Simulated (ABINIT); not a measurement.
# ZrC (Fm-3m) in ABINIT: settings compared

The runs below take ZrC through band structure, equation of state, with PBE, r2SCAN, SCAN, LDA.

Program: ABINIT 10.8.3 (patched build). These are calculated values, not measurements. Logs are shortened: lines on timing, memory, paths and dates and some standing lists are left out, and cuts for length are marked. The log counts tension as positive stress, the text compression.

### 1 The crystal as given

It takes space group Fm-3m (No. 225, cubic). The conventional cell has a = 4.730 Å, b = 4.730 Å, c = 4.730 Å, α = 90.00°, β = 90.00°, γ = 90.00°. Zr (site symmetry m-3m) is surrounded by 6 C at 2.37 Å. C (site symmetry m-3m) is surrounded by 6 Zr at 2.37 Å.

### 2 Band structure, PBE

The input, run.abi:

```
ndtset 2

pp_dirpath "./"
pseudos "Zr.GGA_PBE-JTH.xml, C.GGA_PBE-JTH.xml"

acell 3*1.0 Angstrom
rprim
     0.0000000000     2.3650000000     2.3650000000
     2.3650000000     0.0000000000     2.3650000000
     2.3650000000     2.3650000000     0.0000000000
ntypat 2
znucl 40 6
natom 2
typat 1 2
xcart
     2.3650000000     2.3650000000     2.3650000000
     0.0000000000     0.0000000000     0.0000000000 Angstrom

ecut 20.0
pawecutdg 40.0

ixc 11

occopt 3
tsmear 0.05 eV

nstep 100

iomode 3
prtwf 0
prteig 0
prtebands 0
enunit 1
prtden1 1

kptopt1 1
ngkpt1 10 10 10
nshiftk1 1
shiftk1 0.0 0.0 0.0
nband1 12
tolvrs1 1.0e-9

iscf2 -2
getden2 1
nband2 16
nbdbuf2 2
tolwfr2 1.0e-12
kptopt2 -9
ndivsm2 8
prteig2 1
prtvol2 -3
kptbounds2
     0.0000000000     0.0000000000     0.0000000000
     0.5000000000     0.0000000000     0.5000000000
     0.5000000000     0.2500000000     0.7500000000
     0.3750000000     0.3750000000     0.7500000000
     0.0000000000     0.0000000000     0.0000000000
     0.5000000000     0.5000000000     0.5000000000
     0.6250000000     0.2500000000     0.6250000000
     0.5000000000     0.2500000000     0.7500000000
     0.5000000000     0.5000000000     0.5000000000
     0.3750000000     0.3750000000     0.7500000000
```

Potentials or basis: JTH PAW PBE v2.0.

Launch:

```
$ abinit run.abi > log 2>&1
```

run.abo:

```text
.Version 10.8.3 of ABINIT
 DATASET    1 : space group Fm -3 m (#225); Bravais cF (face-center cubic)
================================================================================
 Values of the parameters that define the memory need for DATASET  1.
     intxc =       0    ionmov =       0      iscf =      17    lmnmax =      18
     lnmax =       6     mgfft =      27  mpssoang =       3    mqgrid =    3001
     natom =       2  nloc_mem =       2    nspden =       1   nspinor =       1
    nsppol =       1      nsym =      48    n1xccc =       1    ntypat =       2
    occopt =       3   xclevel =       2
       mpw =         779          nfft =       19683          nkpt =          47
 PAW method is used; the additional fine FFT grid is defined by:
   mgfftf=        36    nfftf =     46656
================================================================================
================================================================================

 DATASET    2 : space group Fm -3 m (#225); Bravais cF (face-center cubic)
================================================================================
 Values of the parameters that define the memory need for DATASET  2.
     intxc =       0    ionmov =       0      iscf =      -2    lmnmax =      18
     lnmax =       6     mgfft =      27  mpssoang =       3    mqgrid =    3001
     natom =       2  nloc_mem =       2    nspden =       1   nspinor =       1
    nsppol =       1      nsym =      48    n1xccc =       1    ntypat =       2
    occopt =       3   xclevel =       2
       mpw =         777          nfft =       19683          nkpt =         139
 PAW method is used; the additional fine FFT grid is defined by:
   mgfftf=        36    nfftf =     46656
================================================================================
================================================================================

--------------------------------------------------------------------------------
------------- Echo of variables that govern the present computation ------------
--------------------------------------------------------------------------------
 -outvars: echo values of preprocessed input variables --------
            acell      1.8897261259E+00  1.8897261259E+00  1.8897261259E+00 Bohr
              amu      9.12240000E+01  1.20110000E+01
             ecut      2.00000000E+01 Hartree
           enunit           1
           getden1          0
           getden2          1
             iscf1         17
             iscf2         -2
              ixc          11
           jdtset        1    2
           kptopt1          1
           kptopt2         -9
         kptrlatt       10    0    0      0   10    0      0    0   10
          kptrlen1     6.32040649E+01
          kptrlen2     3.00000000E+01
            natom           2
            nband1         12
            nband2         16
           nbdbuf1          0
           nbdbuf2          2
           ndtset           2
           ndivsm1          0
           ndivsm2          8
            ngfft          27      27      27
          ngfftdg          36      36      36
             nkpt1         47
             nkpt2        139
            nstep         100
             nsym          48
           ntypat           2
           occopt           3
        pawecutdg      4.00000000E+01 Hartree
         pawxcdev           0
        prtebands           0
           prteig1          0
           prteig2          1
           prtvol1          0
           prtvol2         -3
            prtwf           0
            rprim      0.0000000000E+00  2.3650000000E+00  2.3650000000E+00
                       2.3650000000E+00  0.0000000000E+00  2.3650000000E+00
                       2.3650000000E+00  2.3650000000E+00  0.0000000000E+00
           shiftk1     0.00000000E+00  0.00000000E+00  0.00000000E+00
           shiftk2     5.00000000E-01  5.00000000E-01  5.00000000E-01
          spgroup         225
           tolvrs1     1.00000000E-09
           tolvrs2     0.00000000E+00
[... 252 lines left out ...]
  8.78E-13  5.10E-13  9.59E-13  4.21E-13  4.31E-13  1.80E-13  3.99E-13  2.25E-13
  7.04E-13  8.77E-13  9.73E-13  7.35E-13  4.02E-13  2.34E-13  4.68E-13  2.61E-07
 -1.3527E+00 -5.3389E-01 -5.3389E-01 -5.3389E-01  5.1339E-03  4.5252E-01
  4.5252E-01  4.5252E-01  4.5831E-01  4.5831E-01  4.5831E-01  5.1956E-01
  5.1956E-01  6.7888E-01  8.0142E-01  1.2296E+00
 Non-SCF case, kpt    2 (  0.02174  0.00000  0.02174), residuals and eigenvalues=
  2.66E-13  3.92E-13  6.13E-13  6.99E-13  4.82E-13  6.57E-13  2.42E-13  2.35E-13
  3.01E-13  3.90E-13  2.38E-13  2.86E-13  4.94E-13  4.63E-13  1.88E-13  8.13E-06
 -1.3527E+00 -5.3403E-01 -5.3394E-01 -5.3394E-01  5.6493E-03  4.4606E-01
  4.4627E-01  4.4627E-01  4.5756E-01  4.6531E-01  4.6531E-01  5.1979E-01
[... 809 lines left out ...]
  3.3241E-01  3.5176E-01  4.8929E-01  5.8713E-01  6.0771E-01  6.8587E-01
  7.0342E-01  8.4397E-01  8.7755E-01  9.2341E-01
 Non-SCF case, kpt  138 (  0.38393  0.38393  0.73214), residuals and eigenvalues=
  3.45E-13  8.69E-13  6.00E-13  3.35E-13  5.45E-13  2.67E-13  5.74E-13  6.25E-13
  1.26E-13  8.90E-13  5.42E-13  4.07E-13  7.15E-13  2.48E-13  4.29E-13  2.00E-10
 -1.3483E+00 -5.5438E-01 -5.5059E-01 -5.4085E-01  7.3127E-02  3.0198E-01
  3.3339E-01  3.5665E-01  4.8083E-01  5.9031E-01  6.1040E-01  6.8492E-01
  6.9307E-01  8.5283E-01  8.6838E-01  9.2801E-01
 Non-SCF case, kpt  139 (  0.37500  0.37500  0.75000), residuals and eigenvalues=
  7.14E-13  6.84E-13  8.80E-13  8.75E-13  5.03E-13  1.34E-13  4.55E-13  1.46E-13
  1.46E-13  4.17E-13  4.46E-13  8.84E-13  3.85E-13  5.38E-13  8.47E-13  1.57E-09
 -1.3482E+00 -5.5470E-01 -5.5023E-01 -5.4119E-01  7.0356E-02  3.0789E-01
  3.3415E-01  3.6147E-01  4.7290E-01  5.9387E-01  6.1238E-01  6.8240E-01
  6.8661E-01  8.5392E-01  8.6209E-01  9.3654E-01

--- !ResultsGS
iteration_state: {dtset: 2, }
comment   : Summary of ground state results
lattice_vectors:
- [  0.0000000,   4.4692023,   4.4692023, ]
- [  4.4692023,   0.0000000,   4.4692023, ]
- [  4.4692023,   4.4692023,   0.0000000, ]
lattice_lengths: [   6.32041,    6.32041,    6.32041, ]
lattice_angles: [ 60.000,  60.000,  60.000, ] # degrees, (23, 13, 12)
lattice_volume:   1.7853363E+02
convergence: {deltae:  0.000E+00, res2:  0.000E+00, residm:  9.992E-13, diffor:  0.000E+00, }
etotal    :  -5.33205227E+01
entropy   :   0.00000000E+00
fermie    :   4.18689291E-01
cartesian_stress_tensor: null
pressure_GPa: null
xred      :
- [  5.0000E-01,   5.0000E-01,   5.0000E-01, Zr]
- [  0.0000E+00,   0.0000E+00,   0.0000E+00,  C]
cartesian_forces: null
force_length_stats: {min: null, max: null, mean: null, }
...

 Integrated electronic density in atomic spheres:
 ------------------------------------------------
 Atom  Sphere_radius  Integrated_density
    1        2.22030          9.02364580
    2        1.50737          2.38298659

================================================================================

 ----iterations are completed or convergence reached----

 Mean square residual over all n,k,spin=   46.931E-14; max=  99.916E-14
 reduced coordinates (array xred) for    2 atoms
       0.500000000000      0.500000000000      0.500000000000
       0.000000000000      0.000000000000      0.000000000000

 cartesian coordinates (angstrom) at end:
    1      2.36500000000000     2.36500000000000     2.36500000000000
    2      0.00000000000000     0.00000000000000     0.00000000000000
 length scales=  1.889726125908  1.889726125908  1.889726125908 bohr
              =  1.000000000000  1.000000000000  1.000000000000 angstroms
 Eigenvalues (   eV  ) for nkpt= 139  k points:
 kpt#   1, nband= 16, wtk=  1.00000, kpt=  0.0000  0.0000  0.0000 (reduced coord)
 -36.80815  -14.52793  -14.52793  -14.52793    0.13970   12.31377   12.31377   12.31377
  12.47120   12.47120   12.47120   14.13800   14.13800   18.47329   21.80773   33.45910
 kpt#   2, nband= 16, wtk=  1.00000, kpt=  0.0217  0.0000  0.0217 (reduced coord)
 -36.80757  -14.53170  -14.52918  -14.52918    0.15372   12.13778   12.14367   12.14367
  12.45094   12.66181   12.66181   14.14418   14.31080   18.50629   21.84686   33.29888
 kpt#   3, nband= 16, wtk=  1.00000, kpt=  0.0435  0.0000  0.0435 (reduced coord)
 -36.80587  -14.54288  -14.53290  -14.53290    0.19536   11.73560   11.93469   11.93469
  12.39136   12.93206   12.93206   14.16267   14.70134   18.60718   21.96291   32.89720
 kpt#   4, nband= 16, wtk=  1.00000, kpt=  0.0652  0.0000  0.0652 (reduced coord)
 -36.80306  -14.56121  -14.53901  -14.53901    0.26328   11.25424   11.74411   11.74411
  12.29590   13.22356   13.22356   14.19340   15.15626   18.78089   22.15207   32.36423
 kpt#   5, nband= 16, wtk=  1.00000, kpt=  0.0870  0.0000  0.0870 (reduced coord)
 -36.79922  -14.58615  -14.54744  -14.54744    0.35529   10.75731   11.57529   11.57529
  12.16952   13.53098   13.53098   14.23576   15.60532   19.03292   22.40859   31.78591
 kpt#   6, nband= 16, wtk=  1.00000, kpt=  0.1087  0.0000  0.1087 (reduced coord)
 -36.79441  -14.61701  -14.55800  -14.55800    0.46821   10.27196   11.42906   11.42906
[... 386 lines left out ...]
 -36.69449  -15.14697  -14.89892  -14.68399    2.27516    7.60539    8.97619    9.30596
  13.80218   15.84532   16.36925   18.89174   19.67274   22.19803   24.28679   25.15858
 kpt# 136, nband= 16, wtk=  1.00000, kpt=  0.4018  0.4018  0.6964 (reduced coord)
 -36.69197  -15.11915  -14.93767  -14.69585    2.17136    7.82397    9.01350    9.43834
  13.55503   15.90350   16.45189   18.75411   19.41268   22.61343   24.10325   25.10708
 kpt# 137, nband= 16, wtk=  1.00000, kpt=  0.3929  0.3929  0.7143 (reduced coord)
 -36.68984  -15.09576  -14.96860  -14.70709    2.07581    8.03037    9.04534    9.57199
  13.31415   15.97662   16.53666   18.66334   19.14112   22.96546   23.87924   25.12732
 kpt# 138, nband= 16, wtk=  1.00000, kpt=  0.3839  0.3839  0.7321 (reduced coord)
 -36.68821  -15.08544  -14.98242  -14.71741    1.98988    8.21720    9.07189    9.70500
  13.08392   16.06312   16.60980   18.63760   18.85928   23.20669   23.62977   25.25240
 kpt# 139, nband= 16, wtk=  1.00000, kpt=  0.3750  0.3750  0.7500 (reduced coord)
 -36.68717  -15.09413  -14.97259  -14.72646    1.91448    8.37823    9.09274    9.83602
  12.86819   16.15998   16.66381   18.56912   18.68357   23.23647   23.45867   25.48463

== END DATASET(S) ==============================================================
================================================================================

 -outvars: echo values of variables after computation  --------
            acell      1.8897261259E+00  1.8897261259E+00  1.8897261259E+00 Bohr
           etotal1    -5.3320522709E+01
            fcart1    -0.0000000000E+00 -0.0000000000E+00 -0.0000000000E+00
                      -0.0000000000E+00 -0.0000000000E+00 -0.0000000000E+00
            rprim      0.0000000000E+00  2.3650000000E+00  2.3650000000E+00
                       2.3650000000E+00  0.0000000000E+00  2.3650000000E+00
                       2.3650000000E+00  2.3650000000E+00  0.0000000000E+00
           strten1     1.0700935344E-04  1.0700935344E-04  1.0700935344E-04
                       0.0000000000E+00  0.0000000000E+00  0.0000000000E+00
           xangst      2.3650000000E+00  2.3650000000E+00  2.3650000000E+00
                       0.0000000000E+00  0.0000000000E+00  0.0000000000E+00
             xred      5.0000000000E-01  5.0000000000E-01  5.0000000000E-01
                       0.0000000000E+00  0.0000000000E+00  0.0000000000E+00
 Calculation completed.
```

Wall time 43 s (1 thread of Arm Neoverse V1, shared host); peak memory 0.12 GiB.

Results:

* Free energy: -1450.9253 eV
* Pressure: -3.1 GPa
* Band gap on the k mesh: none (metal or under the smearing width)
* Valence electrons inside the program's atomic spheres: Zr 9.02; C 2.38

Levels at the corners of the path, in eV from the Fermi level:
```csv
point,band 6,band 7,band 8,band 9,band 10,band 11
Γ,0.92,0.92,0.92,1.08,1.08,1.08
X,-2.10,-1.71,0.03,0.03,4.34,5.52
W,-2.60,-2.34,-2.34,3.22,3.22,5.53
K,-3.01,-2.30,-1.56,1.48,4.77,5.27
Γ,0.92,0.92,0.92,1.08,1.08,1.08
L,-5.23,-2.88,-2.88,4.39,4.39,5.21
U,-3.01,-2.30,-1.56,1.48,4.77,5.27
W,-2.60,-2.34,-2.34,3.22,3.22,5.53
L,-5.23,-2.88,-2.88,4.39,4.39,5.21
K,-3.01,-2.30,-1.56,1.48,4.77,5.27
```

[end of part 1 of 3]
